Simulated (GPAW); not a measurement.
The system is Mo2C.

```xyz
3
Lattice="3.0560 0.0000 0.0000 -1.5280 2.6466 0.0000 0.0000 0.0000 4.6390" Properties=species:S:1:pos:R:3 pbc="T T T"
Mo    1.5280    0.8822    3.4803
Mo    0.0000    1.7644    1.1587
C     0.0000    0.0000    2.3195
```

The cell comes from a database or a generator and needn't be the stable form of this composition.

Base run:

```yaml
Program: GPAW 26.7.0
Functional: PBEsol
Potentials_or_basis: PAW data sets generated in the run's folder for this functional
Cutoff: 800 eV
Basis: pw
k_mesh: 7 × 7 × 4
Occupations: fermi-dirac, width 0.05 eV
Spin: no spin polarisation
Hubbard_terms: Mo d U = 4 eV
```

Its results: pressure -5.0 GPa; largest force 0.043 eV/Å.

Problem. The run is repeated on the same cell with these changes: hubbard terms from Mo d U = 4 eV to Mo d U = 3 eV. What comes out?

Solution. Pressure -5.6 GPa; largest force 0.009 eV/Å.

Caveats: U without spin polarisation on a metal has little footing; the U is typed as a test and isn't derived for this compound.

Not every run made on this cell is shown here.

Cost: of two timed runs behind this (PBEsol+U band structure; inputs of 3 atoms), the shorter needed 68 s of wall time and the longer 73 s, on one thread of Arm Neoverse V1. The hosts were shared with other jobs.
